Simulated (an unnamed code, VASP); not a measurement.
Two plane-wave programs on FeSi2 (Linzhiite)

The input INCAR:

```
PREC = Accurate
ENCUT = 520
EDIFF = 1E-6
ISMEAR = -1
SIGMA = 0.05
LREAL = F
LASPH = T
NELM = 150
ALGO = Fast
ISIF = 2
LWAVE = F
LCHARG = F
ISPIN = 2
MAGMOM = 4.5 0 0
LORBIT = 11
LMAXMIX = 4
GGA = PE
```

The input KPOINTS:

```
Automatic mesh
0
Gamma
  10 10 5
```

File POSCAR:

```
FeSi2
1.0
    2.6840000000      0.0000000000      0.0000000000
    0.0000000000      2.6840000000      0.0000000000
    0.0000000000      0.0000000000      5.1280000000
Fe Si
1 2
Direct
    0.0000000000      0.0000000000      0.0000000000
    0.5000000000      0.5000000000      0.7300000000
    0.5000000000      0.5000000000      0.2700000000
```

Contents of input.yaml:

```yaml
crystal:
  lattice:
    - [2.684, 0.0, 0.0]
    - [0.0, 2.684, 0.0]
    - [0.0, 0.0, 5.128]
  atoms:
    - { symbol: Fe, position: [0.0, 0.0, 0.0], spin: 3.0 }
    - { symbol: Si, position: [0.5, 0.5, 0.73] }
    - { symbol: Si, position: [0.5, 0.5, 0.27] }
hamiltonian:
  xc: pbe
  pseudopotentials: { kind: paw }
magnetization:
  spin_polarized: true
kpoints:
  mp_grid: { grid: [10, 10, 5] }
scf:
  occupations: { method: fermi_dirac, width: 0.05 }
output:
  forces: true
  stress: true
  eigenvalues: true
  write_density: true
  write_potential: true
  elf: true
  volumetric_format: npy
```

Alike in both runs: task single point; functional PBE; k mesh 10 × 10 × 5; occupations fermi-dirac, width 0.05 eV; collinear spin, ferromagnetic start.

|  | VASP | unnamed code |
| --- | --- | --- |
| version | VASP 6.6.1 | unnamed code |
| potentials or method | VASP PAW PBE potentials, release 64 (Fe, Si) | unnamed-code PAW |
| plane-wave cutoff (eV) | 520 | 420 |
| valence electrons in the cell | 16 | 24 |

The unnamed code gave:

- gap on the k mesh at the Fermi level (eV): none
- pressure (GPa): 3.6
- largest component of the traceless stress (GPa): 1.57
- rms of the force components (eV/Å): 0.218
- net moment per atom (μB): 0.03
- size of the moment on the site where the two differ most (μB): 0.10

Estimate VASP's values.

gap on the k mesh at the Fermi level (eV): none; pressure (GPa): 3.7; largest component of the traceless stress (GPa): 1.58; rms of the force components (eV/Å): 0.226; net moment per atom (μB): 0.03; size of the moment on the site where the two differ most (μB): 0.10.

Site moments also hang on the region over which each program counts them. Atom by atom the forces differ by 0.008 eV/Å (rms over components). A gap of «none» marks a metal or a gap that the smearing closes. The functional is the same, so the differences come from potentials, cutoffs and numerics. The two sets of potentials don't hold the same shells in valence.

Caveats: the moment fell far below its start of 4.5 μB, so a state of higher moment may lie lower in energy (VASP); the starting moments weren't kept (unnamed code).

Cost of the runs:

- unnamed code: 5.8 s of wall time on 2 threads of an Arm Neoverse V1, started by `dft run input.yaml --threads 2 --pin off --max-ram 5120MiB --backend cpu --events-out ev --progress --plain --runs-dir out`.

Each run was timed once on a host shared with other jobs, which can slow it. A run may also have computed things that aren't shown. The unnamed code was a development build.
